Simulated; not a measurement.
Crystal: GaSe.

```xyz
8
Lattice="3.7420 0.0000 0.0000 -1.8710 3.2407 0.0000 0.0000 0.0000 15.9190" Properties=species:S:1:pos:R:3 pbc="T T T"
Se    1.8710    1.0802    6.3676
Se    0.0000    2.1604   14.3271
Se    1.8710    1.0802    1.5919
Se    0.0000    2.1604    9.5514
Ga    1.8710    1.0802   13.1013
Ga    0.0000    2.1604    5.1418
Ga    1.8710    1.0802   10.7772
Ga    0.0000    2.1604    2.8177
```

Base run:

| Property | Result |
| --- | --- |
| Program | unnamed code |
| Functional | PBEsol |
| Potentials or basis | built-in PAW |
| Cutoff | 420 eV (not typed: the program's choice for these potentials) |
| k mesh | 6 × 6 × 2 |
| Occupations | fermi-dirac, width 0.05 eV |
| Spin | no spin polarisation |

Its results: band gap on the k mesh 1.11 eV, direct; pressure 0.1 GPa; largest force 1.239 eV/Å.

Q: The run is repeated on the same cell with these changes: functional from PBEsol to RPBE. What comes out?

A: Band gap on the k mesh 1.36 eV, direct; pressure 5.0 GPa; largest force 1.263 eV/Å.

RPBE binds less tightly than PBEsol, so the same cell stands under more pressure.

Caveats: this functional lacks dispersion, which binds the layers, so the pressure and a relaxed spacing across them are unreliable; the PAW data sets come from PBE, with cores solved anew for the run's functional, which leaves a small shift of forces and pressure; forces of over 1 eV/Å show positions far from the minimum, so gaps and moduli don't describe the material at rest.

Wall times with 8 atoms in the input: PBEsol band structure, 11 s; RPBE band structure, 11 s. They ran on 4 threads of Arm Neoverse V2. Launch command: `dft run input.yaml --threads 4 --pin off --max-ram 11264MiB --backend cpu --events-out ev --progress --plain --runs-dir out`. This isn't a like-for-like benchmark. The hosts were shared, and the program was a development build.
